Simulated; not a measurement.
# CdO (Monteponite) (Fm-3m): settings compared

The runs below take CdO (Monteponite) through band structure, with PBE0, PBEsol0.

Everything below comes from runs of the program. Logs are shortened: lines on timing, memory, paths and dates and some standing lists are left out, and cuts for length are marked.

### 1 The structure

Symmetry: Fm-3m, No. 225, cubic system. Conventional cell: a = 4.699 Å, b = 4.699 Å, c = 4.699 Å, α = 90.00°, β = 90.00°, γ = 90.00°. Cd (site symmetry m-3m) has 6 O at 2.35 Å as nearest neighbours. O (site symmetry m-3m) has 6 Cd at 2.35 Å as nearest neighbours.

### 2 Band structure, PBE0

input.yaml reads:

```yaml
crystal:
  lattice:
    - [0.0, 2.3495, 2.3495]
    - [2.3495, 0.0, 2.3495]
    - [2.3495, 2.3495, 0.0]
  atoms:
    - { symbol: Cd, position: [0.0, 0.0, 0.0] }
    - { symbol: O, position: [0.5, 0.5, 0.5] }
hamiltonian:
  xc: pbe0
  pseudopotentials: { kind: paw }
kpoints:
  mp_grid: { grid: [5, 5, 5] }
  band_path:
    path:
      - [[0.0, 0.0, 0.0], [0.5, 0.0, 0.5], [0.5, 0.25, 0.75], [0.375, 0.375, 0.75], [0.0, 0.0, 0.0], [0.5, 0.5, 0.5], [0.625, 0.25, 0.625], [0.5, 0.25, 0.75], [0.5, 0.5, 0.5], [0.375, 0.375, 0.75]]
      - [[0.625, 0.25, 0.625], [0.5, 0.0, 0.5]]
    npoints: 4
scf:
  occupations: { method: fermi_dirac, width: 0.05 }
  n_extra_bands: 6
output:
  forces: true
  stress: true
  eigenvalues: true
  fatbands: false
```

Potentials or basis: built-in PAW.

Command:

```bash
> dft run input.yaml --threads 2 --pin off --max-ram 5632MiB --backend cpu --events-out ev --progress --plain --runs-dir out
```

The program printed:

```text
Warning: output.stress: scf.convergence.dr2_threshold = 1e-7 eV (the SCF's general default) is looser than the 2e-10 eV advised for a printed stress (1e-10 eV for each atom of the cell: 2). What an SCF threshold leaves in a stress goes as its square root, and in the free energy as the threshold itself, and one threshold admits the most on a small cell: of the crystals measured, under no hybrid functional and no lock of the moments, on runs that ended without the residual-converged pass, on stresses that held no estimate of that error, the worst erred by over 100 MPa in a component at 1e-7 eV an atom and by under 5 at 1e-10. Set scf.convergence.dr2_threshold to 2e-10 eV or tighter. The threshold is an SCF's pass mark: one that does not reach it within its budget of iterations ends unconverged, or closes short of it on a stop that the run arms, and scf.convergence.dr2_threshold's page says what that costs each kind of run
Warning: output.stress: scf.exx.energy_threshold = 1e-6 eV is looser than the 2e-8 eV advised for a stress under a hybrid functional (1e-8 eV for each atom of the cell: 2). Every SCF of the exchange loop can meet its threshold on dr2 while the loop round them stops early: no threshold on dr2 bounds what that leaves in the stress. Set scf.exx.energy_threshold to 2e-8 eV or tighter. The threshold is the loop's pass mark: a loop that does not reach it within its budget of cycles ends unconverged, and scf.exx.energy_threshold's page has the law
Warning: RAYON_NUM_THREADS=2 ignored (pool sized by the plan → 2); use --threads N
scf.n_extra_bands = 6 over 13 filled bands (N_el = 26.0): the run solves 19 bands
Engine: dft, aarch64-unknown-linux-gnu
Pseudopotentials: kind: paw
Pseudopotential: Cd, paw, valence charge 20, recommended cutoff 420 eV (normal), Cd.paw
Pseudopotential: O, paw, valence charge 6, recommended cutoff 420 eV (normal), O.paw
Functional definition: PBE0
  parameter a = 0.25
  parameter kappa = 0.804
  parameter beta = 0.06672455060314922
  exchange = (1 - a)*pbe_x(kappa = kappa, mu = beta*pi^2/3) + a*exact_x
  correlation = pbe_c(beta = beta)
Crystal: 2 atoms, lattice volume = 25.939 Å³
Basis set: ecut = 420 eV, 531 PW (Γ), exchange–correlation on 48×48×48 points (8 copies of the dense FFT grid, shifted against one another)
Bands: 19, of which v1, the nominal top of the filled ones, is band 13 counted from 1 (12 counted from 0)
Symmetry: 48 space group operations
Space group: Fm-3m (ITA 225), of the structure as read, at distance tolerance 3.0e-5 Å
k-points: 10 of 125
Non-local potential: Cd, projectors of the file, l = 0: 3, l = 1: 2, l = 2: 2, l = 3: 1
Non-local potential: O, projectors of the file, l = 0: 2, l = 1: 2, l = 2: 1
PAW form: soft (Blöchl's): semilocal exchange-correlation on the pseudo side does not see the compensation charge
PAW frozen core: Cd, regenerated for the run's functional, and the local potential with it (the file was generated under x = pbe(κ = 0.804, μ = 0.2195149727645171), c = pbe(β = 0.06672455060314922))
PAW frozen core: O, regenerated for the run's functional, and the local potential with it (the file was generated under x = pbe(κ = 0.804, μ = 0.2195149727645171), c = pbe(β = 0.06672455060314922))
PAW one-centre angular grid: Cd, 590 points (default); XC on 64 Gauss nodes
PAW one-centre angular grid: O, 110 points (default); XC on 64 Gauss nodes
Initial density: superposition of atomic densities (neutral atoms: chi_scale 0, normalization atom), corrected by the library's trained network
Initial wavefunctions: pseudopotential atomic-orbital guess
Functional: x = pbe(κ = 0.804, μ = 0.2195149727645171), c = pbe(β = 0.06672455060314922), warm-up for x = 0.75 pbe(κ = 0.804, μ = 0.2195149727645171) + 0.25 exact, c = pbe(β = 0.06672455060314922)
SCF iter   1: F=—  HF=-8821.415611 eV  |F-HF|=—  |Δ(HF+E_count)|=         —  Δρ=9.98e-4  dr2=9.63e-5  ethr=1.77e-3  ⟨swp⟩=9.2  Hψ=873  notcnv=0
preconditioner: auto → none  [insulator: Δε(μ)=2.106 eV  Ē_g=18.611 eV  σ=0.050 eV  W_gap=0.96  n_scr=14 (ndim 8)  ℏωp=30.9 eV  f_vac=0.000  D(μ)=0.31/eV (n_scr^D=0)]
SCF iter   2: F=—  HF=-8821.415738 eV  |F-HF|=—  |Δ(HF+E_count)|=   1.27e-4  Δρ=3.56e-4  dr2=1.03e-5  ethr=3.70e-7  ⟨swp⟩=4.1  Hψ=509  notcnv=0  defer=1
SCF iter   3: F=—  HF=-8821.415769 eV  |F-HF|=—  |Δ(HF+E_count)|=   3.11e-5  Δρ=1.62e-4  dr2=1.81e-6  ethr=3.95e-8  ⟨swp⟩=2.9  Hψ=341  notcnv=0
iter 4 solved again at ethr=3.33e-11 eV; its pass at ethr=6.97e-9 eV (dr2=8.65e-9 eV) is discarded
SCF iter   4: F=-8821.415778 eV  HF=-8821.415778 eV  |F-HF|=1.47e-9  |Δ(HF+E_count)|=   8.12e-6  Δρ=9.59e-6  dr2=8.55e-9  ethr=3.33e-11  ⟨swp⟩=2.3  Hψ=739  notcnv=0
SCF 1 converged in 4 iterations: F = -8821.415778 eV  dr2 = 8.55e-9
Initial density: handed on by an earlier stage of this run
Initial wavefunctions: those handed on with the density
Functional: x = 0.75 pbe(κ = 0.804, μ = 0.2195149727645171) + 0.25 exact, c = pbe(β = 0.06672455060314922)
Frozen-core exchange: fock
iter 1 solved again at ethr=1.17e-4 eV; its pass at ethr=1.00e-1 eV (dr2=3.04e-2 eV) is discarded
SCF iter   1: F=—  HF=-8824.302489 eV  |F-HF|=—  |Δ(HF+E_count)|=         —  Δρ=1.13e-2  dr2=3.30e-2  ethr=1.17e-4  ⟨swp⟩=3.6  Hψ=834  notcnv=0
preconditioner: auto → none  [insulator: Δε(μ)=1.081 eV  Ē_g=21.938 eV  σ=0.050 eV  W_gap=1.00  n_scr=14 (ndim 8)  ℏωp=30.9 eV  f_vac=0.000  D(μ)=0.00/eV (n_scr^D=0)]
SCF iter   2: F=—  HF=-8824.315070 eV  |F-HF|=—  |Δ(HF+E_count)|=   1.26e-2  Δρ=6.64e-3  dr2=4.70e-3  ethr=1.10e-4  ⟨swp⟩=3.0  Hψ=444  notcnv=0
SCF iter   3: F=—  HF=-8824.314400 eV  |F-HF|=—  |Δ(HF+E_count)|=   6.70e-4  Δρ=2.23e-3  dr2=4.23e-4  ethr=1.77e-5  ⟨swp⟩=2.0  Hψ=324  notcnv=0
SCF iter   4: F=—  HF=-8824.314297 eV  |F-HF|=—  |Δ(HF+E_count)|=   1.03e-4  Δρ=4.97e-4  dr2=5.30e-5  ethr=1.62e-6  ⟨swp⟩=3.0  Hψ=407  notcnv=0
SCF iter   5: F=-8824.314272 eV  HF=-8824.314275 eV  |F-HF|=2.51e-6  |Δ(HF+E_count)|=   2.16e-5  Δρ=8.02e-5  dr2=1.03e-6  ethr=1.97e-7  ⟨swp⟩=3.0  Hψ=349  notcnv=0
SCF 2 stopped early in 5 iterations: F = -8824.314272 eV  dr2 = 1.03e-6
hybrid outer 1: dexx = +2.390e-2 eV, tail = 4.03e-5 eV
Frozen-core exchange: fock
SCF iter   1: F=—  HF=-8824.314313 eV  |F-HF|=—  |Δ(HF+E_count)|=         —  Δρ=7.67e-5  dr2=3.61e-7  ethr=7.75e-7  ⟨swp⟩=3.8  Hψ=473  notcnv=0
preconditioner: auto → none  [insulator: Δε(μ)=1.730 eV  Ē_g=21.895 eV  σ=0.050 eV  W_gap=1.00  n_scr=14 (ndim 8)  ℏωp=30.9 eV  f_vac=0.006  D(μ)=0.00/eV (n_scr^D=0)]
SCF iter   2: F=—  HF=-8824.314314 eV  |F-HF|=—  |Δ(HF+E_count)|=   6.10e-7  Δρ=3.84e-5  dr2=1.13e-7  ethr=1.22e-9  ⟨swp⟩=4.0  Hψ=501  notcnv=0
SCF iter   3: F=—  HF=-8824.314314 eV  |F-HF|=—  |Δ(HF+E_count)|=   1.40e-9  Δρ=9.25e-6  dr2=1.43e-8  ethr=4.29e-10  ⟨swp⟩=2.7  Hψ=337  notcnv=0  defer=1
SCF iter   4: F=-8824.314314 eV  HF=-8824.314314 eV  |F-HF|=9.64e-10  |Δ(HF+E_count)|=   5.69e-9  Δρ=2.18e-6  dr2=1.28e-9  ethr=5.18e-11  ⟨swp⟩=3.2  Hψ=403  notcnv=0  defer=1
SCF 3 converged in 4 iterations: F = -8824.314314 eV  dr2 = 1.28e-9
  Residual-converged pass: ⟨swp⟩=2.8  Hψ=335  notcnv=0  max |occ|·‖R‖ = 2.3e-6 eV (tolerance 2.4e-6 eV)  dr2=1.33e-9  dr2_onsite=1.21e-10  max |Δocc| = 6.9e-16
hybrid outer 2: dexx = +6.205e-7 eV, tail = 3.26e-8 eV, Δε = 4.04e-3 eV (about 1.34e-4 eV left of the loop's levels)
NSCF: frozen V_eff on 42 k-points
hybrid SCF converged: 2 outer / 9 inner (+4 warm-up), last move |dexx| = 6.20e-7 eV, tail = 3.26e-8 eV
Stability not checked: this state was not tested for a lower state beside it, because the functional holds exact exchange (a hybrid, or Hartree-Fock), whose exchange loop this test does not read (fock_operator; see scf.lower_state_search)
Free energy (F): -8824.314314 eV
Frozen-core exchange: fock
Harris-Foulkes:  -8824.314314 eV  (|F-HF|=9.64e-10)
Internal energy: -8824.314314 eV  (E = F + TS)
E sigma→0 (E₀):  -8824.314314 eV
Fermi energy:    12.099754 eV
--- Per-component energies (eV) ---
  E_band       = -431.452859
  E_kinetic    = 681.985586
  E_local      = -3039.069976  (includes V_loc(G=0)·N_el)
  E_nonlocal   = 83.688094
  E_hartree    = 1410.915897
  E_xc         = -192.881056
  E_vxc        = -243.041336  (∫ρ·V_xc dr)
  E_exx        = -118.564524  (= α·E_x^exact, valence–valence)
  E_paw        = -4186.154710  (= ΣΔE_a)
  E_vpaw       = -499.723465  (= ΣTr[D̂ρ^β])
  E_aug_tail   = 0.002379  (compensation charges beyond the density's cutoff)
  E_ewald      = -3463.600073
  E_core_change = -0.635928  (= ΣΔE_core)
  E_smearing   = -0.000000  (= −TS)
  E_closure    = -0.000002  (closes the sum)
  Σ components = -8824.314314   (vs F -8824.314314, Δ=1.82e-12)
--- Forces (eV/Å), atoms counted from 1 ---
  atom   1  Cd    -0.00000000     0.00000000     0.00000000
  atom   2  O      0.00000000     0.00000000     0.00000000
  max |Σ_I F_I| component: 1.11e-29 eV/Å
--- Stress (GPa, compression-positive) ---
        0.496073       0.000000      -0.000000
       -0.000000       0.496073      -0.000000
        0.000000       0.000000       0.496073
  P = ⅓ Tr σ = 0.4961 GPa (4.961 kbar)
--- Band table (eV; the first three rows and the last of 10) ---
  k-point 0: bands = ["-93.8742", "-53.6296", "-53.6296", "-53.6296", "-7.6948", "3.7004", "3.7004", "3.7004", "3.9550", "3.9550", "9.8977", "9.8977", "9.8977", "12.8813", "28.0919", "30.8282", "30.8282", "30.8282", "32.5094"]
  k-point 1: bands = ["-93.8737", "-53.6361", "-53.6306", "-53.6306", "-7.4283", "3.5230", "3.5676", "3.5676", "3.9274", "3.9274", "8.1070", "10.3921", "10.3921", "15.3172", "25.0181", "28.5818", "28.5818", "30.2174", "33.0221"]
  k-point 2: bands = ["-93.8730", "-53.6468", "-53.6322", "-53.6322", "-6.9552", "2.9569", "3.1246", "3.1246", "4.2031", "4.2031", "7.1865", "11.1509", "11.1509", "17.5973", "21.8115", "26.0802", "26.0802", "31.2723", "35.1540"]
  k-point 9: bands = ["-93.8726", "-53.6438", "-53.6397", "-53.6356", "-6.9381", "3.4310", "3.4743", "3.6188", "4.3040", "4.4155", "7.7092", "8.5354", "9.8990", "19.7061", "21.9428", "23.0476", "25.7698", "31.2031", "33.7414"]
```

Run time: 50 s. Hardware: 2 threads of Arm Neoverse V2, shared host; peak memory 0.62 GiB.

What came out:

```yaml
Free_energy: -8824.3143 eV
Pressure: 0.5 GPa
Band_gap_on_the_k_mesh: 1.73 eV, indirect (least direct gap 2.98 eV)
Band_gap_along_the_path: 1.60 eV, indirect (least direct gap 2.98 eV)
```

Levels at the corners of the path, in eV from the valence-band top:
| point | band 10 | band 11 | band 12 | band 13 | band 14 | band 15 | band 16 | band 17 |
| --- | --- | --- | --- | --- | --- | --- | --- | --- |
| Γ | -7.33 | -1.38 | -1.38 | -1.38 | 1.60 | 16.81 | 19.55 | 19.55 |
| X | -6.59 | -4.61 | -2.47 | -2.47 | 6.38 | 11.18 | 13.46 | 16.20 |
| W | -6.70 | -3.23 | -3.23 | -1.95 | 8.64 | 11.44 | 11.44 | 13.36 |
| K | -6.88 | -3.68 | -3.07 | -1.37 | 8.01 | 11.06 | 11.20 | 15.73 |
| Γ | -7.33 | -1.38 | -1.38 | -1.38 | 1.60 | 16.81 | 19.55 | 19.55 |
| L | -7.03 | -4.15 | 0.00 | 0.00 | 6.60 | 10.13 | 14.43 | 14.43 |
| U | -6.88 | -3.68 | -3.07 | -1.37 | 8.01 | 11.06 | 11.20 | 15.73 |
| W | -6.70 | -3.23 | -3.23 | -1.95 | 8.64 | 11.44 | 11.44 | 13.36 |
| L | -7.03 | -4.15 | 0.00 | 0.00 | 6.60 | 10.13 | 14.43 | 14.43 |
| K | -6.88 | -3.68 | -3.07 | -1.37 | 8.01 | 11.06 | 11.20 | 15.73 |
| U | -6.88 | -3.68 | -3.07 | -1.37 | 8.01 | 11.06 | 11.20 | 15.73 |
| X | -6.59 | -4.61 | -2.47 | -2.47 | 6.38 | 11.18 | 13.46 | 16.20 |

Caveat: the k mesh is coarse (spacing up to 0.46 Å⁻¹), so the values aren't converged, least of all with exact exchange; the k mesh misses the band edges, so the gap on the mesh is wider than the one along the path; the pressure holds a Pulay correction of +0.6 GPa for the finite cutoff; the PAW data sets come from PBE, with cores solved anew for the run's functional, which leaves a small shift of forces and pressure; the thresholds are loose for stress.

[end of part 1 of 2]
